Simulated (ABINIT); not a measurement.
Crystal: SiO2.

```
CELL_PARAMETERS angstrom
4.91656 0.00000 0.00000
-2.45828 4.25786 0.00000
0.00000 0.00000 5.43163
ATOMIC_POSITIONS crystal
Si 0.46880 0.00000 0.66667
Si 0.53120 0.53120 0.00000
Si 0.00000 0.46880 0.33333
O 0.73144 0.14454 0.45218
O 0.85546 0.58690 0.11885
O 0.41310 0.26856 0.78551
O 0.26856 0.41310 0.21449
O 0.58690 0.85546 0.88115
O 0.14454 0.73144 0.54782
```

The cell comes from a database or a generator and needn't be the stable form of this composition.

```yaml
Program: ABINIT 10.8.3 (patched build)
Task: relaxation of cell and atoms
Functional: LDA
Potentials_or_basis: JTH PAW LDA v2.0
Cutoff: 626 eV
k_mesh: 4 × 4 × 4
Occupations: fermi-dirac, width 0.05 eV
Spin: no spin polarisation
```

At the start: pressure -3.0 GPa; volume 12.63 Å³/atom.

Task: Where does the relaxation end?

Result: Over 18 steps the energy falls by 2.2 meV/atom and the volume is 12.28 Å³/atom (-2.8 %); space group P3_221 (No. 154, to 0.05 Å).

Step by step:
```
step  energy change (eV)  largest force (eV/Å)  pressure (GPa)  volume (Å³)
   1              0.0000                0.1512           -3.04       113.71
   2             -0.0147                0.0372           -1.11       112.65
   3             -0.0169                0.0369           -0.02       112.05
   4             -0.0170                0.0353           -0.01       112.03
   5             -0.0178                0.0233            0.01       111.76
   6             -0.0178                0.0217           -0.01       111.76
   7             -0.0188                0.0172           -0.21       111.50
   8             -0.0190                0.0173           -0.14       111.30
   9             -0.0192                0.0170            0.00       111.02
  10             -0.0193                0.0185            0.06       110.87
  11             -0.0195                0.0181            0.13       110.60
  12             -0.0197                0.0141            0.11       110.51
  13             -0.0198                0.0094            0.03       110.56
  14             -0.0198                0.0074           -0.01       110.59
  15             -0.0198                0.0054           -0.03       110.61
  16             -0.0198                0.0024           -0.04       110.61
  17             -0.0198                0.0009           -0.02       110.58
  18             -0.0198                0.0005           -0.01       110.55
```

Final structure:
```
Si O
1.0
     4.87514    0.00000    0.00000
    -2.43757    4.22199    0.00000
     0.00000    0.00000    5.37110
Si O
3 6
Direct
  0.46640 0.00000 0.66667
  0.53360 0.53360 0.00000
  0.00000 0.46640 0.33333
  0.72695 0.13931 0.44824
  0.86069 0.58764 0.11491
  0.41236 0.27305 0.78158
  0.27305 0.41236 0.21842
  0.58764 0.86069 0.88509
  0.13931 0.72695 0.55176
```

Caveat: the atomic spheres overlap.

The LDA cell relaxation behind this (9 atoms in its input) took 19 min of wall time on one thread of Arm Neoverse V1. Launch command: `abinit run.abi > log 2>&1`. The host was shared with other jobs, which can slow a run.
